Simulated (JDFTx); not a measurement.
The system is TaRu.

```xyz
2
Lattice="3.0530 0.0000 0.0000 0.0000 3.0530 0.0000 0.0000 0.0000 3.3890" Properties=species:S:1:pos:R:3 pbc="T T T"
Ta    1.5265    1.5265    1.6945
Ru    0.0000    0.0000    0.0000
```

| Property | Result |
| --- | --- |
| Program | JDFTx 1.7.0 (patched build) |
| Task | single point |
| Functional | PBEsol |
| Potentials or basis | PseudoDojo-SR-PBEsol-0.4.1-standard with smoothed tails |
| Cutoff | 1143 eV |
| Density cutoff | 9143 eV |
| k mesh | 9 × 9 × 8 |
| Occupations | fermi-dirac, width 0.05 eV |
| Spin | no spin polarisation |

On this cell: pressure -4.9 GPa; largest force under 0.003 eV/Å; band gap on the k mesh none (metal or under the smearing width).

The same run follows on a disturbed copy (atoms moved at random, drawn with an rms of 0.05 Å):

```xyz
2
Lattice="3.0530 0.0000 0.0000 0.0000 3.0530 0.0000 0.0000 0.0000 3.3890" Properties=species:S:1:pos:R:3 pbc="T T T"
Ta    1.5321    1.5535    1.6426
Ru    0.0031   -0.0203   -0.0122
```

**Question.** What changes?

**Answer.** The energy (extrapolated to zero smearing) moves by +4.6 meV/atom; pressure -4.6 GPa; largest force 0.302 eV/Å; band gap on the k mesh none (metal or under the smearing width).

Forces in eV/Å, atoms in the order of the input:
```
Ta  -0.012 -0.235  0.190
Ru   0.013  0.234 -0.190
```

Stress tensor (GPa, compression positive):
```
-4.79  0.01  0.00
 0.01 -4.94 -0.03
 0.00 -0.03 -3.99
```

Run times: of two timed runs behind this (PBEsol single point; inputs of 2 atoms), the shorter needed 98 s of wall time and the longer 7.3 min, on one thread of Intel Xeon 6975P-C (Granite Rapids). Launch command: `jdftx -c 1 -i TaRu.in -o TaRu.out`. The hosts were shared, so the times are rough.
